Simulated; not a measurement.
Runs of the program on Mg3Sb2. It takes space group P-3m1 (No. 164, trigonal). Conventional cell: a = 4.582 Å, b = 4.582 Å, c = 7.244 Å, α = 90.00°, β = 90.00°, γ = 120.00°. Sb (site symmetry 3m) has 7 Mg at 2.82 to 3.15 Å as nearest neighbours. Around Mg (site symmetry -3m) lie 6 Sb at 3.15 Å. Around Mg (site symmetry 3m) lie 4 Sb at 2.82 to 2.86 Å.

| task | level | k mesh | cutoff (eV) | smearing | basis error allowed | mesh quality | gap on the mesh (eV) | pressure (GPa) | V0 of scaled cells (Å³/atom) | B0 (GPa) | largest force (eV/Å) |
| --- | --- | --- | --- | --- | --- | --- | --- | --- | --- | --- | --- |
| equation of state | PBEsol | 7 × 7 × 4 | - | fermi-dirac 0.05 eV | 0.001 eV/atom | not flagged | - | - | 26.05 | 46 | - |
| band structure | r2SCAN | 7 × 7 × 4 | 181 | fermi-dirac 0.05 eV | 0.002 eV/atom | not flagged | 0.79 | 0.0 | - | - | 0.34 |
| single point | PBE | 7 × 7 × 4 | 198 | fermi-dirac 0.05 eV | 0.001 eV/atom | not flagged | 0.36 | (a) | - | - | 0.48 |
| equation of state | PBE | 7 × 7 × 4 | - | fermi-dirac 0.05 eV | 0.001 eV/atom | not flagged | - | - | 26.87 | 43 | - |
| band structure | PBEsol | 7 × 7 × 4 | 181 | fermi-dirac 0.05 eV | 0.002 eV/atom | not flagged | 0.36 | -0.5 | - | - | 0.45 |
| single point | PBE | 4 × 4 × 2 | 181 | fermi-dirac 0.03 eV | 0.002 eV/atom | coarse | 0.50 | 1.0 | - | - | (c) |
| phonons | PBE | 7 × 7 × 4 | 196 | fermi-dirac 0.05 eV | 0.002 eV/atom | not flagged | 0.36 | - | - | - | 0.48 |
| band structure | LDA | 7 × 7 × 4 | 181 | fermi-dirac 0.05 eV | 0.002 eV/atom | not flagged | 0.30 | (b) | - | - | 0.35 |

Alike in all rows: potentials or basis all-electron LAPW, scalar-relativistic; no spin polarisation; cell as given.

Q: Fill in the values left out.

A: (a) 0.9; (b) -1.9; (c) 0.46.

Caveats: some runs use coarse meshes; spin-orbit coupling is left out, which moves the levels of the heavy elements (some runs); the cell was scaled at fixed shape and fractional positions, which overstates the stiffness of a crystal with free parameters, most of all of layers and chains (some runs); the mesh misses the band edges, which the band path finds closer together (some runs); an odd mesh through Γ misses points on the zone boundary, where band edges often lie (some runs).

A k mesh can miss the band edges, and the runs leave out spin-orbit coupling on Sb.

Not every run made on this cell is shown here.

Wall time of the runs: PBE single point (2 runs, 5 atoms), 2.6 to 8.2 s each; LDA band structure (5 atoms), 16 s; PBEsol band structure (5 atoms), 17 s; r2SCAN band structure (5 atoms), 19 s; PBEsol equation of state (5 atoms), 53 s; PBE equation of state (5 atoms), 55 s; PBE phonon run, 91 s. They ran on 4 threads of various Arm Neoverse and Intel Xeon processors. Launch command of the longest: `dft run input.yaml --threads 4 --pin off --max-ram 12288MiB --backend cpu --events-out ev --progress --plain --runs-dir out`. Each time covers all that its run computed. The hosts were shared, and the program was a development build.
